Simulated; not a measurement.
SnP: all-electron results

```
Sn P
1.0
    -1.91550    1.91550    2.98150
     1.91550   -1.91550    2.98150
     1.91550    1.91550   -2.98150
Sn P
1 1
Direct
  0.00000 0.00000 0.00000
  0.42800 0.42800 0.00000
```

Atom numbers follow the list: Sn1, P2.

Conventional cell: a = 3.831 Å, b = 3.831 Å, c = 5.963 Å, α = 90.00°, β = 90.00°, γ = 90.00°. Around Sn (atom 1) lie 5 P at 2.55 to 2.74 Å. P (atom 2) has 5 Sn at 2.55 to 2.74 Å as nearest neighbours.

The cell is COD entry 4343767, as deposited and not checked against the literature; nothing was relaxed.

No spin–orbit coupling, which matters for the heavy atoms here.

All numbers are computed: DFT, PBEsol, all-electron LAPW, scalar-relativistic; DFT, PBEsol, PAW with the program's default frozen-core files, scalar-relativistic.

For LAPW: a Γ-centred 13×13×13 k mesh, Fermi–Dirac smearing of 0.05 eV, basis error target 0.5 meV/atom, no spin polarisation. PAW takes a cutoff of 420 eV at this cell (files made with PBE, cores remade for this functional). The runs share mesh, smearing and spin set-up. Values come from LAPW unless marked.

| Quantity | Value |
| --- | --- |
| Band gap | none: with an odd electron count and no spin polarisation the bands can't all be full, a metal in this set-up (spin order or a larger cell could open a gap) |
| Stress xx, yy, zz (compression positive) | -1.19, -1.19, 2.24 GPa |
| Largest force | 0.372 eV/Å on Sn1 |
| Density of states at the Fermi level (0.2 eV bin) | 0.53 states/eV per cell |
| Löwdin charges (with 0.07 e of the cell spilling out of the atomic basis, so their sizes and signs hang on that basis) | Sn1 0.30, P2 -0.24 e |
| Bader charges (from the PAW run) | Sn1 +0.80, P2 -0.80 e |
| Volume per atom | 147.6 bohr³ |
| Pressure at this cell | -0.04 GPa |

Of two timed runs behind this (inputs of 2 atoms), the shorter needed 26 s of wall time and the longer 60 s, on one thread of Intel Xeon Platinum 8488C (Sapphire Rapids). Launch command: `dft run input.yaml --threads 1 --pin off --max-ram 3072MiB --backend cpu --events-out ev --progress --plain --runs-dir out`. The hosts were shared, so the times are rough. The program was a development build.
